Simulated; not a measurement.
# BaMn2As2 (I4/mmm): reference runs

Reference runs on BaMn2As2: the cell as given.

Everything below comes from runs of the program. Logs are shortened: lines on timing, memory, paths and dates and some standing lists are left out, and cuts for length are marked.

### Step 1. Starting point

Symmetry: I4/mmm, No. 139, tetragonal system. Conventional cell: a = 4.264 Å, b = 4.264 Å, c = 13.381 Å, α = 90.00°, β = 90.00°, γ = 90.00°. Ba (site symmetry 4/mmm) is surrounded by 8 As at 3.54 Å and 8 Mn at 3.97 Å. As (site symmetry 4mm) has 4 Mn at 2.61 Å as nearest neighbours. Mn (site symmetry -4m2) is surrounded by 4 As at 2.61 Å.

The cell is a database's computed one.

### Step 2. Single point, PBE, collinear spin, ferromagnetic start

input.yaml reads:

```yaml
crystal:
  lattice:
    - [-2.1318397545, 2.1318397545, 6.6904855244]
    - [2.1318397545, -2.1318397545, 6.6904855244]
    - [2.1318397545, 2.1318397545, -6.6904855244]
  atoms:
    - { symbol: Ba, position: [0.0, 0.0, 0.0] }
    - { symbol: As, position: [0.36192328, 0.36192328, 0.0] }
    - { symbol: As, position: [0.63807672, 0.63807672, 0.0] }
    - { symbol: Mn, position: [0.25, 0.75, 0.5], spin: 4.0 }
    - { symbol: Mn, position: [0.75, 0.25, 0.5], spin: 4.0 }
hamiltonian:
  xc: pbe
  pseudopotentials: { kind: paw }
magnetization:
  spin_polarized: true
kpoints:
  mp_grid: { grid: [9, 9, 9] }
scf:
  occupations: { method: fermi_dirac, width: 0.05 }
output:
  forces: true
  stress: true
  eigenvalues: true
```

Potentials or basis: built-in PAW.

On the command line:

```console
dft run input.yaml --threads 2 --pin off --max-ram 5120MiB --backend cpu --events-out ev --progress --plain --runs-dir out
```

The log of the run:

```text
Warning: RAYON_NUM_THREADS=2 ignored (pool sized by the plan → 2); use --threads N
basis.fft_grid_basis auto: the FFT boxes are laid along the combinations [[1, 0, 1], [0, 1, 1], [0, 0, 1]] of the cell's own vectors, 4.264, 4.264 and 7.338 Å long. The dense box has 30×30×50 points. Along the cell's own vectors, as sized, it would have 50×50×50, 2.78 times as many. Of the 16 symmetry operations that the crystal satisfies within crystal.symmetry.tolerance (time reversal apart; of a slab, those that keep its plane) the dense box along the cell's own vectors carries 16, and the one as laid loses 12 of those. basis.fft_grid_basis: typed keeps the cell's own vectors: state it where this run's energies or levels are differenced outside the engine with another run's, or held beside a run that keeps those vectors.
Engine: dft, aarch64-unknown-linux-gnu
Pseudopotentials: kind: paw
Pseudopotential: Ba, paw, valence charge 10, recommended cutoff 420 eV (normal), Ba.paw
Pseudopotential: As, paw, valence charge 15, recommended cutoff 420 eV (normal), As.paw
Pseudopotential: Mn, paw, valence charge 15, recommended cutoff 420 eV (normal), Mn.paw
Functional definition: PBE
  parameter kappa = 0.804
  parameter beta = 0.06672455060314922
  exchange = pbe_x(kappa = kappa, mu = beta*pi^2/3)
  correlation = pbe_c(beta = beta)
Crystal: 5 atoms, lattice volume = 121.626 Å³
Basis set: ecut = 420 eV, 2383 PW (Γ), FFT grids on a1+a3, a2+a3, a3, exchange–correlation on 60×60×100 points (8 copies of the dense FFT grid, shifted against one another)
Bands: 47, of which v1, the nominal top of the filled ones, is band 35 counted from 1 (34 counted from 0)
Symmetry: 16 space group operations
Space group: I4/mmm (ITA 139), of the structure as read, at distance tolerance 5.0e-5 Å
Magnetic group: BNS 139.531 (UNI 1191), of the structure as read, at distance tolerance 5.0e-5 Å
k-points: 75 of 729
Non-local potential: Ba, projectors of the file, l = 0: 3, l = 1: 2, l = 2: 2, l = 3: 2
Non-local potential: As, projectors of the file, l = 0: 2, l = 1: 2, l = 2: 3, l = 3: 1
Non-local potential: Mn, projectors of the file, l = 0: 3, l = 1: 2, l = 2: 3, l = 3: 1
PAW form: soft (Blöchl's): semilocal exchange-correlation on the pseudo side does not see the compensation charge
PAW one-centre angular grid: Ba, 194 points (default); XC on 64 Gauss nodes
PAW one-centre angular grid: As, 590 points (default); XC on 64 Gauss nodes
PAW one-centre angular grid: Mn, 590 points (default); XC on 64 Gauss nodes
Initial density: superposition of atomic densities (chi_scale 0.1, normalization cell, long waves kept (reshape's long-wave potential 0.03 eV rms))
Starting moments: Σ|m| = 8 μB on 2 of 5 sites
Initial wavefunctions: pseudopotential atomic-orbital guess
Functional: x = pbe(κ = 0.804, μ = 0.2195149727645171), c = pbe(β = 0.06672455060314922)
SCF iter   1: F=—  HF=-23461.726861 eV  |F-HF|=—  |Δ(HF+E_count)|=         —  Δρ=2.96e-2 (↑2.96e-2 ↓1.75e-2)  dr2=3.67e0  dr2_m=1.20e-1  M=7.994 μB ∫|m|=8.346 μB  β_m=0.30  ethr=3.10e-3  ⟨swp⟩=10.0  Hψ=32833  notcnv=0  defer=40
Mixer restart at iter 1: flushing history
preconditioner: auto → Kerker (q_TF=auto, 2.488 Å⁻¹)  [metal: Δε(μ)=0.006 eV  Ē_g=8.215 eV  σ=0.050 eV  W_gap=0.03  n_scr=32 (ndim 8)  ℏωp=19.0 eV  f_vac=0.000  D(μ)=5.73/eV (n_scr^D=50)]
spin=Collinear: Kerker preconditioning applied to the charge; magnetization (m = ρ↑ − ρ↓) channel mixes plain (no charge-response kernel on spin).
SCF iter   2: F=—  HF=-23461.817462 eV  |F-HF|=—  |Δ(HF+E_count)|=   9.06e-2  Δρ=1.67e-2 (↑1.67e-2 ↓1.35e-2)  dr2=1.86e0  dr2_m=2.23e-2  M=7.908 μB ∫|m|=8.274 μB  β_m=0.53  ethr=3.10e-3  ⟨swp⟩=2.9  Hψ=10437  notcnv=0  defer=457
SCF iter   3: F=—  HF=-23461.879185 eV  |F-HF|=—  |Δ(HF+E_count)|=   6.17e-2  Δρ=7.52e-3 (↑5.15e-3 ↓7.52e-3)  dr2=2.64e-1  dr2_m=5.43e-3  M=7.799 μB ∫|m|=8.200 μB  β_m=0.60  ethr=2.66e-3  ⟨swp⟩=3.1  Hψ=11025  notcnv=0  defer=457
SCF iter   4: F=—  HF=-23461.887843 eV  |F-HF|=—  |Δ(HF+E_count)|=         —  Δρ=4.76e-3 (↑4.76e-3 ↓2.92e-3)  dr2=3.03e-2  dr2_m=1.02e-2  M=7.706 μB ∫|m|=8.135 μB  β_m=0.60  ethr=3.78e-4  ⟨swp⟩=3.3  Hψ=13967  notcnv=0  defer=442
Mixer restart at iter 4: flushing history
SCF iter   5: F=—  HF=-23461.885377 eV  |F-HF|=—  |Δ(HF+E_count)|=   2.47e-3  Δρ=1.46e-3 (↑1.11e-3 ↓1.46e-3)  dr2=1.37e-2  dr2_m=2.41e-4  M=7.747 μB ∫|m|=8.165 μB  β_m=0.69  ethr=4.32e-5  ⟨swp⟩=2.0  Hψ=13255  notcnv=0  defer=452
SCF iter   6: F=—  HF=-23461.886146 eV  |F-HF|=—  |Δ(HF+E_count)|=   7.68e-4  Δρ=1.35e-3 (↑1.35e-3 ↓9.87e-4)  dr2=5.31e-3  dr2_m=8.29e-5  M=7.770 μB ∫|m|=8.181 μB  β_m=0.70  ethr=1.95e-5  ⟨swp⟩=2.0  Hψ=9491  notcnv=0  defer=452
SCF iter   7: F=—  HF=-23461.887603 eV  |F-HF|=—  |Δ(HF+E_count)|=   1.46e-3  Δρ=8.09e-4 (↑8.09e-4 ↓7.18e-4)  dr2=8.70e-4  dr2_m=5.25e-4  M=7.807 μB ∫|m|=8.211 μB  β_m=0.85  ethr=7.59e-6  ⟨swp⟩=2.1  Hψ=13350  notcnv=0  defer=455
SCF iter   8: F=—  HF=-23461.887707 eV  |F-HF|=—  |Δ(HF+E_count)|=   1.04e-4  Δρ=1.76e-4 (↑1.76e-4 ↓1.50e-4)  dr2=1.42e-4  dr2_m=9.71e-7  M=7.820 μB ∫|m|=8.223 μB  β_m=0.92  ethr=1.24e-6  ⟨swp⟩=2.0  Hψ=10102  notcnv=0  defer=455
SCF iter   9: F=—  HF=-23461.887730 eV  |F-HF|=—  |Δ(HF+E_count)|=   2.22e-5  Δρ=9.15e-5 (↑3.43e-5 ↓9.15e-5)  dr2=1.79e-5  dr2_m=2.81e-6  M=7.818 μB ∫|m|=8.221 μB  β_m=0.96  ethr=2.03e-7  ⟨swp⟩=2.1  Hψ=11750  notcnv=0  defer=455
SCF iter  10: F=—  HF=-23461.887739 eV  |F-HF|=—  |Δ(HF+E_count)|=   8.87e-6  Δρ=2.73e-5 (↑1.40e-5 ↓2.73e-5)  dr2=2.77e-6  dr2_m=1.46e-7  M=7.817 μB ∫|m|=8.220 μB  β_m=0.82  ethr=2.55e-8  ⟨swp⟩=2.0  Hψ=11297  notcnv=0  defer=455
SCF iter  11: F=—  HF=-23461.887738 eV  |F-HF|=—  |Δ(HF+E_count)|=   1.01e-6  Δρ=8.78e-6 (↑7.79e-6 ↓8.78e-6)  dr2=6.54e-7  dr2_m=2.51e-9  M=7.816 μB ∫|m|=8.220 μB  β_m=0.91  ethr=3.96e-9  ⟨swp⟩=2.0  Hψ=11539  notcnv=0  defer=455
SCF iter  12: F=—  HF=-23461.887738 eV  |F-HF|=—  |Δ(HF+E_count)|=   8.48e-8  Δρ=4.02e-6 (↑4.02e-6 ↓3.07e-6)  dr2=2.84e-8  dr2_m=1.12e-8  M=7.816 μB ∫|m|=8.220 μB  β_m=0.95  ethr=9.34e-10  ⟨swp⟩=2.0  Hψ=10536  notcnv=0  defer=455
SCF iter  13: F=-23461.887738 eV  HF=-23461.887738 eV  |F-HF|=1.02e-8  |Δ(HF+E_count)|=   2.41e-9  Δρ=1.55e-6 (↑1.55e-6 ↓1.35e-6)  dr2=1.23e-8  dr2_m=6.72e-11  M=7.816 μB ∫|m|=8.220 μB  ethr=4.05e-11  ⟨swp⟩=11.5  Hψ=31410  notcnv=0
SCF 1 converged in 13 iterations: F = -23461.887738 eV  dr2 = 1.23e-8
WARN: an SCF from antiferromagnetic starting moments (0.00, 0.00, 0.00, -4.00, 4.00 Bohr magnetons, atom by atom) was not made, by what the run has read of turns of its moments that order reads lower: the deck asks for what bars it, or types moments that do (magnetization.spin_polarized, in the input reference, names some of the keys), or the run goes by scf.lower_state_search: light, the default, which as a rule tries one only behind a close that has lost an order of both signs, or on which an open d or half-filled 4f shell of a PAW file has lost a moment that was set nearer to Hund's than to what is left; or, under a Hubbard U, one that names an f shell that the input leaves bare beside given moments, or a larger moment for a shell of low spin that is given one. standard, with a start from the atoms, tries one behind each close (in a relaxation, ahead of its steps or at their end). To set out from that order, type those moments (crystal.atoms[].spin; where shells were raised to Hund's moment, beside crystal.symmetry.detect: false) under scf.lower_state_search: light. The bands of the close that named these starting moments, or of the one ahead of a search that led to it (under cold or Methfessel-Paxton smearing those of the Gaussian ahead of it) read a cost of -596.59 meV for the turn to them, carried on from a small turn (-596.59 by the pairs of d shells alone)
SCF converged after 13 iterations
Magnetization: 7.8164 μB (38.9082 up, 31.0918 down)
Absolute magnetization: 8.2220 μB (∫|ρ↑−ρ↓|, with the PAW one-centre terms)
Spin contamination: 0.2436 ħ² per cell (⟨S²⟩ above its minimum at these occupations)
Per-site moments (μB) at R_I (Å): [(0.053262222252688875, 1.4585891174937733), (-0.06427964295430379, 1.0746929565938592), (-0.06427964295430351, 1.0746929565938588), (3.620632170872839, 1.0746929565938588), (3.620632170872839, 1.0746929565938588)]
Free energy (F): -23461.887738 eV
Harris-Foulkes:  -23461.887738 eV  (|F-HF|=1.02e-8)
Internal energy: -23461.848692 eV  (E = F + TS)
E sigma→0 (E₀):  -23461.868215 eV
Entropy (-TS):   -0.039046 eV (-7.809 meV/atom)
Fermi energy:    10.290487 eV
--- Per-component energies (eV) ---
  E_band       = -1109.944108
  E_kinetic    = 974.944864
  E_local      = -10056.490385  (includes V_loc(G=0)·N_el)
  E_nonlocal   = -785.918350
  E_hartree    = 4761.131753
  E_xc         = -549.433649
  E_vxc        = -579.246902  (∫ρ·V_xc dr)
  E_paw        = -11506.806714  (= ΣΔE_a)
  E_vpaw       = -185.506691  (= ΣTr[D̂ρ^β])
  E_aug_tail   = -0.000007  (compensation charges beyond the density's cutoff)
  E_ewald      = -6299.276205
  E_smearing   = -0.039046  (= −TS)
  E_closure    = 0.000000  (closes the sum)
  Σ components = -23461.887738   (vs F -23461.887738, Δ=0.00e0)
--- Forces (eV/Å), atoms counted from 1 ---
  atom   1  Ba     0.00000000     0.00000000     0.00000000
  atom   2  As    -0.00000000    -0.00000000    -0.59363216
  atom   3  As     0.00000000     0.00000000     0.59363216
  atom   4  Mn    -0.00000000     0.00000000    -0.00000000
  atom   5  Mn    -0.00000000     0.00000000     0.00000000
  max |Σ_I F_I| component: 1.11e-16 eV/Å
--- Stress (GPa, compression-positive) ---
       -3.616560      -0.000000      -0.000000
       -0.000000      -3.616560       0.000000
       -0.000000       0.000000      -4.372370
  P = ⅓ Tr σ = -3.8685 GPa (-38.685 kbar)
--- Band table (eV; the first three rows and the last of 150) ---
  k-point 0 ↑: bands = ["-70.8102", "-70.8026", "-39.7360", "-39.7268", "-39.4942", "-39.4942", "-39.4487", "-39.4487", "-24.9330", "-24.9330", "-24.9327", "-24.9327", "-24.9298", "-24.9283", "-24.9187", "-24.9181", "-24.9096", "-24.9093", "-17.8957", "-3.2260", "-2.9865", "-2.9865", "-1.1787", "0.1004", "5.2381", "6.5785", "6.5908", "6.5908", "7.1279", "7.4932", "7.4932", "7.8913", "7.9378", "8.5814", "8.9274", "8.9274", "9.1574", "10.6894", "11.2193", "11.2193", "11.6515", "11.6547", "13.3920", "13.5533", "13.7598", "14.6597", "14.8620"]
  k-point 1 ↑: bands = ["-70.8097", "-70.8030", "-39.7355", "-39.7273", "-39.4948", "-39.4884", "-39.4547", "-39.4482", "-24.9331", "-24.9330", "-24.9328", "-24.9327", "-24.9298", "-24.9282", "-24.9186", "-24.9181", "-24.9096", "-24.9093", "-17.8893", "-3.1912", "-3.0841", "-3.0309", "-1.0008", "0.0628", "5.4189", "6.3882", "6.6549", "6.6651", "7.1532", "7.2089", "7.5057", "7.9249", "7.9565", "8.4951", "8.5209", "8.7676", "9.3501", "10.2597", "10.3991", "11.5045", "11.8838", "12.5128", "13.5330", "13.8286", "14.0646", "14.6648", "14.8247"]
  k-point 2 ↑: bands = ["-70.8086", "-70.8041", "-39.7341", "-39.7287", "-39.4964", "-39.4737", "-39.4697", "-39.4470", "-24.9334", "-24.9331", "-24.9330", "-24.9327", "-24.9297", "-24.9281", "-24.9183", "-24.9179", "-24.9096", "-24.9094", "-17.8734", "-3.2469", "-3.1409", "-3.1114", "-0.6394", "0.0016", "5.5742", "6.2745", "6.4178", "6.8370", "6.9321", "7.3892", "7.4381", "7.8274", "7.8915", "8.2468", "8.3021", "8.3890", "9.3880", "9.7617", "9.9510", "11.0906", "12.6262", "12.9447", "13.3510", "14.2060", "14.2323", "14.3933", "15.2189"]
  k-point 74 ↓: bands = ["-66.8603", "-66.8520", "-35.7539", "-35.7430", "-35.6761", "-35.6760", "-35.6254", "-35.6253", "-24.9426", "-24.9425", "-24.9422", "-24.9422", "-24.9404", "-24.9388", "-24.9277", "-24.9270", "-24.9229", "-24.9227", "-17.8667", "-3.2615", "-3.0111", "-2.9315", "-0.5749", "-0.3806", "6.8495", "7.0553", "7.9950", "8.0016", "8.0749", "8.2549", "9.9409", "10.0935", "10.5409", "11.4964", "11.8016", "11.8698", "12.1198", "12.4149", "12.6070", "12.7158", "12.9504", "13.8085", "14.0073", "14.2676", "14.3088", "15.0536", "15.0738"]
```

It took 44 s on 2 threads of Arm Neoverse V1, shared host; peak memory 0.85 GiB.

Results:

```
Free energy            : -23461.8877 eV
Pressure               : -3.9 GPa
Largest force          : 0.594 eV/Å
Band gap on the k mesh : none (metal or under the smearing width)
Net moment             : 7.82 μB per cell
Absolute moment        : 8.22 μB per cell
Site moments           : Ba +0.05; As -0.06; Mn +3.62 μB
```

Forces on the atoms (eV/Å):
```
Ba   0.000  0.000  0.000
As   0.000  0.000 -0.594
As   0.000  0.000  0.594
Mn   0.000  0.000  0.000
Mn   0.000  0.000  0.000
```

Stress tensor (GPa, compression positive):
```
-3.62  0.00  0.00
 0.00 -3.62  0.00
 0.00  0.00 -4.37
```

Levels at points of the mesh, in eV from the Fermi level:
Spin up:
| k point | band 37 | band 38 | band 39 | band 40 | band 41 | band 42 |
| --- | --- | --- | --- | --- | --- | --- |
| (0.00, 0.00, 0.00) | -1.13 | 0.40 | 0.93 | 0.93 | 1.36 | 1.36 |
Spin down:
```tsv
k point	band 27	band 28	band 29	band 30	band 31	band 32	band 33	band 34	band 35	band 36
(0.00, 0.00, 0.00)	-2.19	-2.14	-2.14	-2.12	-0.39	0.53	0.72	0.86	1.41	1.41
```

Caveat: the magnetic or orbital state may not be the lowest; only a ferromagnetic start was run, and an antiferromagnetic order may lie lower in energy. The run has no spin-orbit coupling, so splittings on Ba are missing.
